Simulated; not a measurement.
## BF₃ — ¹¹B NMR of the central transition

Cell: a Materials Project structure (computed, not necessarily an observed phase), atoms as given.

```cif
data_BF3
_symmetry_space_group_name_H-M 'P2_1/c'
_symmetry_Int_Tables_number 14
_cell_length_a 4.5765
_cell_length_b 13.4811
_cell_length_c 7.1278
_cell_angle_alpha 90.000
_cell_angle_beta 108.435
_cell_angle_gamma 90.000
loop_
_atom_site_label
_atom_site_type_symbol
_atom_site_symmetry_multiplicity
_atom_site_Wyckoff_symbol
_atom_site_fract_x
_atom_site_fract_y
_atom_site_fract_z
B1 B 4 e 0.8614 0.8646 0.2340
B3 B 4 e 0.5200 0.1160 0.2770
F9 F 4 e 0.7451 0.7206 0.7706
F10 F 4 e 0.0788 0.6349 0.6501
F12 F 4 e 0.7578 0.5516 0.7858
F14 F 4 e 0.7491 0.1484 0.4296
F16 F 4 e 0.2791 0.4268 0.8045
F19 F 4 e 0.5371 0.3720 0.5963
```

One atom of each set is listed.

Method: Kohn–Sham DFT, PBE, plane waves and PAW, scalar-relativistic, 420 eV cutoff, Γ-centred 5×2×3 k-points, Fermi–Dirac smearing 0.02 eV.

¹¹B has I = 3/2 and Q = 40.59 mb (Pyykkö 2018); at 28.2 T its Larmor frequency is ν₀ = 385.3 MHz. Only the quadrupole interaction is simulated: positions count from each site's isotropic chemical shift, and J coupling is left out, as are shift anisotropy and dipolar coupling, which fast spinning averages.

Question: Give C_Q, η, the quadrupolar product P_Q = |C_Q|(1 + η²/3)^½, the second-order isotropic shift and the breadth of the pattern (fast magic-angle spinning) for each B site.

Answer: 

```
site         first shell  C_Q (MHz)     η  P_Q (MHz)  δ_QIS (ppm)  breadth (kHz)
  B1  3 F at 1.31–1.33 Å       2.43  0.09       2.44       -0.999          0.849
  B3  3 F at 1.31–1.32 Å       2.44  0.08       2.44        -1.00          0.849
```

δ_QIS = −(ν_Q²/30ν₀²)[I(I+1) − 3/4](1 + η²/3) × 10⁶ ppm with ν_Q = 3|C_Q|/[2I(2I−1)]; it falls as 1/B₀² in ppm, and the breadth as 1/B₀ in kHz.

At B1 and B3 V_zz stands upright on the plane through its three neighbours (within 1°) in each case.

Hardware: 1 thread of Arm Neoverse V1 (aarch64; 8 cores open to the job, memory cap 2.5 GiB, no GPU), a shared host with a load of 0.4 a core. Wall time 1.9 min, CPU time 1.9 min, peak memory 0.94 GiB.
